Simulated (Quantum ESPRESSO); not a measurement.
# Cu3Pd (P1) in Quantum ESPRESSO: reference runs

How does Cu3Pd come out in PBE? The cell is run as given.

Program: Quantum ESPRESSO 7.5. These are calculated values, not measurements. Logs are shortened: lines on timing, memory, paths and dates and some standing lists are left out, and cuts for length are marked.

## 1. The structure

The typed cell holds 4 atoms: a = 3.697 Å, b = 3.697 Å, c = 3.659 Å, α = 90.00°, β = 90.00°, γ = 90.00°.

## 2. Single point, PBE

pw.in reads:

```
&CONTROL
  calculation = 'scf'
  prefix = 'pwscf'
  outdir = './tmp'
  pseudo_dir = './pseudo'
  tprnfor = .true.
  tstress = .true.
  disk_io = 'nowf'
/
&SYSTEM
  ibrav = 0
  nat = 4
  ntyp = 2
  ecutwfc = 60
  ecutrho = 440
  nbnd = 35
  occupations = 'smearing'
  smearing = 'fd'
  degauss = 0.00367493
/
&ELECTRONS
  conv_thr = 8d-10
  electron_maxstep = 120
  mixing_beta = 0.5
/
ATOMIC_SPECIES
Cu    63.5460 Cu.paw.z_11.ld1.psl.v1.0.0-low.upf
Pd   106.4200 Pd_ONCV_PBE-1.0.oncvpsp.upf
CELL_PARAMETERS angstrom
   3.6970000000    0.0000000000    0.0000000000
   0.0000000000    3.6970000000    0.0000000000
   0.0000000000    0.0000000000    3.6590000000
ATOMIC_POSITIONS crystal
Cu     0.0274983300    0.4466354100    0.4396881200
Cu     0.5240166900    0.0143972100    0.4645312800
Cu     0.4804877500    0.4086474900    0.1060246900
Pd     0.9679972300    0.1303198900    0.9897559100
K_POINTS automatic
7 7 7 0 0 0
```

Potentials or basis: SSSP 1.3 efficiency PBE.

Run with:

```
$ OMP_NUM_THREADS=1 pw.x -in pw.in > pw.out
```

pw.out:

```text
This program is part of the open-source Quantum ESPRESSO suite
     for quantum simulation of materials; please cite
         "P. Giannozzi et al., J. Phys.:Condens. Matter 21 395502 (2009);
         "P. Giannozzi et al., J. Phys.:Condens. Matter 29 465901 (2017);
         "P. Giannozzi et al., J. Chem. Phys. 152 154105 (2020);
     in publications or presentations arising from this work. More details at

     file Cu.paw.z_11.ld1.psl.v1.0.0-low.upf: wavefunction(s)  4S 3D renormalized

     G-vector sticks info
     --------------------
     sticks:   dense  smooth     PW     G-vecs:    dense   smooth      PW
     Sum        1701     941    277                52475    21143    3391

     Using Slab Decomposition

     bravais-lattice index     =            0
     lattice parameter (alat)  =       6.9863  a.u.
     unit-cell volume          =     337.4877 (a.u.)^3
     number of atoms/cell      =            4
     number of atomic types    =            2
     number of electrons       =        51.00
     number of Kohn-Sham states=           35
     kinetic-energy cutoff     =      60.0000  Ry
     charge density cutoff     =     440.0000  Ry
     scf convergence threshold =      8.0E-10
     mixing beta               =       0.5000
     number of iterations used =            8  plain     mixing
     Exchange-correlation= PBE
                           (   1   4   3   4   0   0   0)

     celldm(1)=   6.986317  celldm(2)=   0.000000  celldm(3)=   0.000000
     celldm(4)=   0.000000  celldm(5)=   0.000000  celldm(6)=   0.000000

     crystal axes: (cart. coord. in units of alat)
               a(1) = (   1.000000   0.000000   0.000000 )
               a(2) = (   0.000000   1.000000   0.000000 )
               a(3) = (   0.000000   0.000000   0.989721 )

     reciprocal axes: (cart. coord. in units 2 pi/alat)
               b(1) = (  1.000000  0.000000  0.000000 )
               b(2) = (  0.000000  1.000000  0.000000 )
               b(3) = (  0.000000  0.000000  1.010385 )

     PseudoPot. # 1 for Cu read from file:
     Cu.paw.z_11.ld1.psl.v1.0.0-low.upf
     Pseudo is Projector augmented-wave + core cor, Zval = 11.0
     Generated using &quot;atomic&quot; code by A. Dal Corso  v.6.3MaX
     Shape of augmentation charge: PSQ
     Using radial grid of 1199 points,  6 beta functions with:
                l(1) =   0
                l(2) =   0
                l(3) =   1
                l(4) =   1
                l(5) =   2
                l(6) =   2
     Q(r) pseudized with 0 coefficients

     PseudoPot. # 2 for Pd read from file:
     Pd_ONCV_PBE-1.0.oncvpsp.upf
     Pseudo is Norm-conserving, Zval = 18.0
     Generated using ONCVPSP code by D. R. Hamann
     Using radial grid of 1410 points,  6 beta functions with:
                l(1) =   0
                l(2) =   0
                l(3) =   1
                l(4) =   1
                l(5) =   2
                l(6) =   2

     atomic species   valence    mass     pseudopotential
     Cu               11.00    63.54600     Cu( 1.00)
     Pd               18.00   106.42000     Pd( 1.00)

     No symmetry found

   Cartesian axes

     site n.     atom                  positions (alat units)
         1        Cu     tau(   1) = (   0.0274983   0.4466354   0.4351687  )
         2        Cu     tau(   2) = (   0.5240167   0.0143972   0.4597565  )
         3        Cu     tau(   3) = (   0.4804877   0.4086475   0.1049349  )
         4        Pd     tau(   4) = (   0.9679972   0.1303199   0.9795826  )

     number of k points=   172  Fermi-Dirac smearing, width (Ry)=  0.0037

     Number of k-points >= 100: set verbosity='high' to print them.

     Dense  grid:    52475 G-vectors     FFT dimensions: (  48,  48,  48)

     Smooth grid:    21143 G-vectors     FFT dimensions: (  36,  36,  36)

     Initial potential from superposition of free atoms

     starting charge      50.9990, renormalised to      51.0000
     Starting wfcs are   37 randomized atomic wfcs

     Self-consistent Calculation

     iteration #  1     ecut=    60.00 Ry     beta= 0.50
     Davidson diagonalization with overlap
     ethr =  1.00E-02,  avg # of iterations =  5.2

     total energy              =    -891.77123667 Ry
     estimated scf accuracy    <       0.68786998 Ry

     iteration #  2     ecut=    60.00 Ry     beta= 0.50
     Davidson diagonalization with overlap
     ethr =  1.35E-03,  avg # of iterations =  2.0

     total energy              =    -891.77586532 Ry
     estimated scf accuracy    <       2.34965227 Ry

     iteration #  3     ecut=    60.00 Ry     beta= 0.50
     Davidson diagonalization with overlap
     ethr =  1.35E-03,  avg # of iterations =  2.0

     total energy              =    -892.11178540 Ry
     estimated scf accuracy    <       0.02323416 Ry

     iteration #  4     ecut=    60.00 Ry     beta= 0.50
     Davidson diagonalization with overlap
     ethr =  4.56E-05,  avg # of iterations =  3.4

     total energy              =    -892.11324626 Ry
     estimated scf accuracy    <       0.01947206 Ry

     iteration #  5     ecut=    60.00 Ry     beta= 0.50
     Davidson diagonalization with overlap
     ethr =  3.82E-05,  avg # of iterations =  2.0

     total energy              =    -892.11620989 Ry
     estimated scf accuracy    <       0.00446182 Ry

     iteration #  6     ecut=    60.00 Ry     beta= 0.50
     Davidson diagonalization with overlap
     ethr =  8.75E-06,  avg # of iterations =  2.2

     total energy              =    -892.11676039 Ry
     estimated scf accuracy    <       0.00029421 Ry

     iteration #  7     ecut=    60.00 Ry     beta= 0.50
     Davidson diagonalization with overlap
     ethr =  5.77E-07,  avg # of iterations =  3.8

     total energy              =    -892.11680246 Ry
     estimated scf accuracy    <       0.00027922 Ry

     iteration #  8     ecut=    60.00 Ry     beta= 0.50
     Davidson diagonalization with overlap
     ethr =  5.47E-07,  avg # of iterations =  1.1

     total energy              =    -892.11682963 Ry
     estimated scf accuracy    <       0.00003231 Ry

     iteration #  9     ecut=    60.00 Ry     beta= 0.50
     Davidson diagonalization with overlap
     ethr =  6.34E-08,  avg # of iterations =  1.9

     total energy              =    -892.11683527 Ry
     estimated scf accuracy    <       0.00000123 Ry

     iteration # 10     ecut=    60.00 Ry     beta= 0.50
     Davidson diagonalization with overlap
     ethr =  2.42E-09,  avg # of iterations =  2.2

     total energy              =    -892.11683547 Ry
     estimated scf accuracy    <       0.00000016 Ry

     iteration # 11     ecut=    60.00 Ry     beta= 0.50
     Davidson diagonalization with overlap
     ethr =  3.11E-10,  avg # of iterations =  2.7

     total energy              =    -892.11683550 Ry
     estimated scf accuracy    <          5.2E-09 Ry

     iteration # 12     ecut=    60.00 Ry     beta= 0.50
     Davidson diagonalization with overlap
     ethr =  1.02E-11,  avg # of iterations =  3.7

     End of self-consistent calculation

     Number of k-points >= 100: set verbosity='high' to print the bands.

     the Fermi energy is    15.0319 ev

!    total energy              =    -892.11683551 Ry
     estimated scf accuracy    <          5.3E-10 Ry
     smearing contrib. (-TS)   =      -0.00075179 Ry
     internal energy E=F+TS    =    -892.11608372 Ry

     The total energy is F=E-TS. E is the sum of the following terms:
     one-electron contribution =    -217.32227293 Ry
     hartree contribution      =     169.02967446 Ry
     xc contribution           =    -159.32557658 Ry
     ewald contribution        =    -414.92116163 Ry
     one-center paw contrib.   =    -269.57674704 Ry

     convergence has been achieved in  12 iterations

     Forces acting on atoms (cartesian axes, Ry/au):

     atom    1 type  1   force =    -0.04966916    0.25672867    0.28595174
     atom    2 type  1   force =    -0.02113385   -0.19902142    0.17546011
     atom    3 type  1   force =     0.01315370    0.32750617   -0.18451720
     atom    4 type  2   force =     0.05764930   -0.38521342   -0.27689465

     Total force =     0.768668     Total SCF correction =     0.000021

     Computing stress (Cartesian axis) and pressure

          total   stress  (Ry/bohr**3)                   (kbar)     P=      621.23
   0.00463670  -0.00017881  -0.00043081          682.08      -26.30      -63.38
  -0.00017881   0.00323667   0.00049311          -26.30      476.13       72.54
  -0.00043081   0.00049311   0.00479576          -63.38       72.54      705.48

=------------------------------------------------------------------------------=
   JOB DONE.
=------------------------------------------------------------------------------=
```

Wall time 3.5 min (1 thread of Intel Xeon Platinum 8488C (Sapphire Rapids), shared host); peak memory 0.45 GiB.

Results:

* Free energy: -12137.8679 eV
* Pressure: 62.1 GPa
* Largest force: 12.287 eV/Å
* Band gap on the k mesh: none (metal or under the smearing width)

Forces in eV/Å, atoms in the order of the input:
```
Cu  -1.277  6.601  7.352
Cu  -0.543 -5.117  4.511
Cu   0.338  8.421 -4.744
Pd   1.482 -9.904 -7.119
```

Stress tensor (GPa, compression positive):
```
68.21 -2.63 -6.34
-2.63 47.61  7.25
-6.34  7.25 70.55
```

Levels at points of the mesh, in eV from the Fermi level:
```tsv
k point	band 22	band 23	band 24	band 25	band 26	band 27	band 28	band 29
(0.00, 0.00, 0.00)	-1.31	-1.27	-0.95	-0.83	2.17	3.14	3.89	6.40
```

Caveat: the pressure on the cell as given is tens of GPa; forces of over 1 eV/Å show positions far from the minimum, so gaps and moduli don't describe the material at rest.
